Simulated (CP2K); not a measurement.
The system is FeI2.

```
I Fe
1.0
     4.04000    0.00000    0.00000
    -2.02000    3.49874    0.00000
     0.00000    0.00000    6.75000
I Fe
2 1
Direct
  0.66667 0.33333 0.75000
  0.33333 0.66667 0.25000
  0.00000 0.00000 0.00000
```

Base run:

```yaml
Program: CP2K 2026.2
Functional: SCAN
Potentials_or_basis: POTENTIAL_UZH I GTH-SCAN-q7, Fe GTH-SCAN-q16; TZVP-MOLOPT-SCAN-GTH basis
Density_cutoff: 9524 eV
k_mesh: 8 × 8 × 4
Occupations: fermi-dirac, width 0.05 eV
Spin: collinear spin, ferromagnetic start
Starting_moments: "[0.0, 0.0, 3.0] μB"
```

Its results: pressure -1.1 GPa; site moments I +0.20; Fe +3.61 μB; largest force 0.503 eV/Å.

The run is repeated on the same cell with these changes: functional from SCAN to TASK. What comes out?

Pressure 4.0 GPa; site moments I +0.18; Fe +3.64 μB; largest force 0.484 eV/Å.

Caveats: the cell's inner coordinates are idealised or old, which leaves forces on the atoms; the basis of atomic orbitals isn't converged, which shifts pressures, moduli and gaps; the potentials were made for another functional, which shifts forces and pressure (some runs).

Wall time of the runs with 3 atoms in the input: TASK band structure, 3.9 min; SCAN band structure, 5.2 min. They ran on one thread of Arm Neoverse V1. Launch command: `OMP_NUM_THREADS=1 cp2k.psmp -i fei2_bands.inp -o fei2_bands.out`. Each time covers all that its run computed. The hosts were shared with other jobs, which can slow a run.
